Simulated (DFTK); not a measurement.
## NaF (Villiaumite) under changes of volume

One of the cells (12.487 Å³/atom); the others are scaled copies at fixed shape and fractional positions:

```
Na F
1.0
     0.00000    2.32000    2.32000
     2.32000    0.00000    2.32000
     2.32000    2.32000    0.00000
Na F
1 1
Direct
  0.00000 0.00000 0.00000
  0.50000 0.50000 0.50000
```

| Property | Result |
| --- | --- |
| Program | DFTK 0.8.2 |
| Functional | RPBE |
| Potentials or basis | dojo.nc.sr.pbe.v0_5.stringent.upf (PBE) |
| Cutoff | 1197 eV |
| k mesh | 6 × 6 × 6 |
| Occupations | fermi-dirac, width 0.05 eV |
| Spin | no spin polarisation |

| volume (Å³/atom) | energy over the lowest point (meV/atom) | pressure (GPa) | gap on the mesh (eV) |
| --- | --- | --- | --- |
| 11.738 | 51.35 | 9.5 | 7.04 |
| 11.988 | 37.76 | 8.0 | 6.91 |
| 12.237 | ? | ? | ? |
| 12.487 | 17.21 | 5.3 | 6.68 |
| 12.737 | 9.84 | 4.2 | 6.57 |
| 12.987 | 4.15 | 3.1 | 6.47 |
| 13.236 | 0.00 | 2.2 | 6.37 |

Problem. What does the run at 12.237 Å³/atom give?

Solution. Energy over the lowest point 26.45 meV/atom; pressure 6.6 GPa; gap on the mesh 6.80 eV.

Worked out: A Birch-Murnaghan fit of order 3 (a polynomial in V^(-2/3)) to the other rows has no minimum within the range. It gives 26.48 meV/atom at 12.237 Å³/atom, against the run's 26.45, and -dE/dV = 6.6 GPa, against 6.6. A straight line through the other rows of the gap, of slope -5.57 eV per unit of ln V (its deformation potential), gives 6.80 eV, against the run's 6.80.

Energies are extrapolated to zero smearing.

Caveats: the minimum lies near or beyond the end of the volumes run; the potentials were made for another functional, which shifts forces and pressure.

Run times: 7 timed runs behind this (RPBE single point; inputs of 2 atoms) took 16 to 20 s of wall time each (median 18 s), on one thread of Intel Xeon Platinum 8488C (Sapphire Rapids). Launch command: `julia --threads=1 run.jl`. The hosts were shared, so the times are rough.
